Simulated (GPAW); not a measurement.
A run of GPAW 26.7.0 is set up as follows.

run.py

```python
from ase.eos import EquationOfState
from ase.io import Trajectory, read
from ase.units import GPa
from gpaw import GPAW, PW

atoms = read('Pb.xyz')

traj = Trajectory('eos.traj', 'w')
volumes, energies = [], []
for x in [0.94, 0.96, 0.98, 1.0, 1.02, 1.04, 1.06]:
    a = atoms.copy()
    a.set_cell(atoms.cell * x**(1 / 3), scale_atoms=True)
    calc = GPAW(mode=PW(600),
                xc='PBE',
                kpts={'size': (9, 9, 5), 'gamma': True},
                occupations={'name': 'fermi-dirac', 'width': 0.05},
                nbands=24,
                convergence={'density': 1e-05, 'energy': 1e-05},
                maxiter=150,
                txt=f'eos-{x:.2f}.txt')
    a.calc = calc
    energies.append(a.get_potential_energy(force_consistent=True))
    volumes.append(a.get_volume())
    p = -a.get_stress()[:3].mean() / GPa
    calc.write(f'eos-{x:.2f}.gpw')
    traj.write(a)
    print(f'{x:.2f} {volumes[-1]:10.4f} A^3 {energies[-1]:14.6f} eV {p:9.3f} GPa', flush=True)

v0, e0, B = EquationOfState(volumes, energies, eos='birchmurnaghan').fit()
print(f'V0 = {v0:.4f} A^3, E0 = {e0:.6f} eV, B0 = {B / GPa:.2f} GPa')
```

File Pb.xyz:

```xyz
2
Lattice="3.4800000000 0.0000000000 0.0000000000 -1.7400000000 3.0137684052 0.0000000000 0.0000000000 0.0000000000 5.5900000000" Properties=species:S:1:pos:R:3 pbc="T T T"
Pb     1.7400000002      1.0045894683      4.1925000000
Pb    -0.0000000002      2.0091789369      1.3975000000
```

Potentials or basis: GPAW PAW data sets (gpaw-data 1.2.1), pw.

Launch:

```bash
$ OMP_NUM_THREADS=1 python run.py
```

(1) Estimate the bulk modulus at fixed shape and positions.

(2) Predict the equilibrium volume.

Results:

(1) 37 GPa (rough).

(2) 31.87 Å³/atom (rough: see the caveat).

Caveat: the minimum lies near or beyond the end of the volumes run; the cell was scaled at fixed shape and fractional positions, which overstates the stiffness of a crystal with free parameters, most of all of layers and chains.

The PBE equation of state behind this (2 atoms in its input) took 3.6 min of wall time on one thread of Arm Neoverse V1. The host was shared with other jobs.
